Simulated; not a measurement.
Runs of the program on LuN. The structure is cubic, space group Fm-3m (No. 225). Conventional cell: a = 4.766 Å, b = 4.766 Å, c = 4.766 Å, α = 90.00°, β = 90.00°, γ = 90.00°. Lu (site symmetry m-3m) has 6 N at 2.38 Å as nearest neighbours. N (site symmetry m-3m) is surrounded by 6 Lu at 2.38 Å.

| screening (1/Å) | share of exact exchange | gap on the mesh (eV) | pressure (GPa) |
| --- | --- | --- | --- |
| 0.2 | 0.3 | 1.39 | -1.0 |
| 0.2 | 0.1 | (a) | (b) |
| 0.15 | 0.25 | 1.29 | -0.8 |
| 0.1 | 0.25 | 1.45 | -0.8 |
| 0.2 | 0.05 | 0.30 | 0.0 |
| 0.2 | 0.2 | (c) | -0.5 |
| 0.2 | 0.4 | 1.85 | -1.5 |
| 0.6 | 0.25 | 0.60 | 0.0 |

Alike in all rows: task single point; level HSE06 form with a typed share of exact exchange; potentials or basis built-in PAW; no spin polarisation; cell as given; k mesh 5 × 5 × 5; cutoff (eV) 420; smearing fermi-dirac 0.05 eV; the mesh is coarse, so values aren't converged.

Task: Estimate the missing entries.

Result: (a) 0.51; (b) -0.1; (c) 0.94.

Caveats: all runs use coarse meshes; odd divisions of the mesh miss points on the zone boundary, where band edges often lie, so the gap on the mesh can be too wide; spin-orbit coupling is left out, which moves the levels of the heavy elements; the PAW data sets come from PBE, with cores solved anew for the run's functional, which leaves a small shift of forces and pressure; the thresholds are loose for stress.

A k mesh can miss the band edges, and the runs leave out spin-orbit coupling on Lu.

Time and hardware: 8 timed runs behind this (inputs of 2 atoms) took 8.6 to 11 s of wall time each (median 10 s), on 2 threads of Arm Neoverse V2 or Intel Xeon 6975P-C (Granite Rapids). Launch command: `dft run input.yaml --threads 2 --pin off --max-ram 5632MiB --backend cpu --events-out ev --progress --plain --runs-dir out`. The hosts were shared, and the program was a development build.
